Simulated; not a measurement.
Compressing SrC₂

Theory: DFT PBEsol, scalar-relativistic, plane waves, PAW. (420 eV cutoff, 10×10×10 k-mesh, Gaussian smearing of 0.02 eV, no spin polarisation)

Reference structure (relaxed):

```yaml
crystal:
  lattice:
    - [-2.02502, 2.02502, 3.37214]
    - [2.02502, -2.02502, 3.37214]
    - [2.02502, 2.02502, -3.37214]
  atoms:
    - { symbol: Sr, position: [0.00000, 0.00000, 0.00000] }
    - { symbol: C, position: [0.40658, 0.40658, 0.00000] }
    - { symbol: C, position: [0.59342, 0.59342, 0.00000] }
```

Cell and atoms are relaxed at each pressure within the symmetry of the start, at zero temperature, so transitions that lower the symmetry aren't seen. The k-mesh given is that at zero pressure and may differ at others. a, b and c are the lengths of the cell vectors above. Gaps are Kohn–Sham gaps over the whole zone.

```csv
P (GPa),V (Å³/atom),V/V0,a (Å),b (Å),c (Å)
-1,18.81,1.020,4.449,4.449,4.449
0,18.44,1.000,4.424,4.424,4.424
1,18.10,0.982,4.401,4.401,4.401
4,17.25,0.936,4.340,4.340,4.340
12,15.68,0.851,4.220,4.220,4.220
25,14.11,0.765,4.088,4.088,4.088
50,12.27,0.666,3.917,3.917,3.917
90,10.56,0.573,3.738,3.738,3.738
```

What bulk modulus and pressure derivative fit these points?

A third-order Birch–Murnaghan fit gives B0 = 55 GPa and B0' = 3.9.

What does pressure do to the gap?

The gaps are 1.49 eV at -1 GPa, 1.42 eV at 0 GPa, 1.35 eV at 1 GPa, 1.16 eV at 4 GPa, 0.75 eV at 12 GPa, 0.22 eV at 25 GPa, metal at 50 GPa, metal at 90 GPa. It closes between 25 and 50 GPa.

Cost: 13 of the runs behind this (inputs of 3 atoms) took 5.5 to 81 s of wall time each (median 19 s), on one thread of Arm Neoverse N1 or Arm Neoverse V2. Of these: PBEsol cell relaxation, 35 s. Launch command of the longest: `dft run input.yaml --threads 1 --pin off --max-ram 2560MiB --backend cpu --events-out ev --progress --plain --runs-dir out`. The hosts were shared, and the program was a development build.
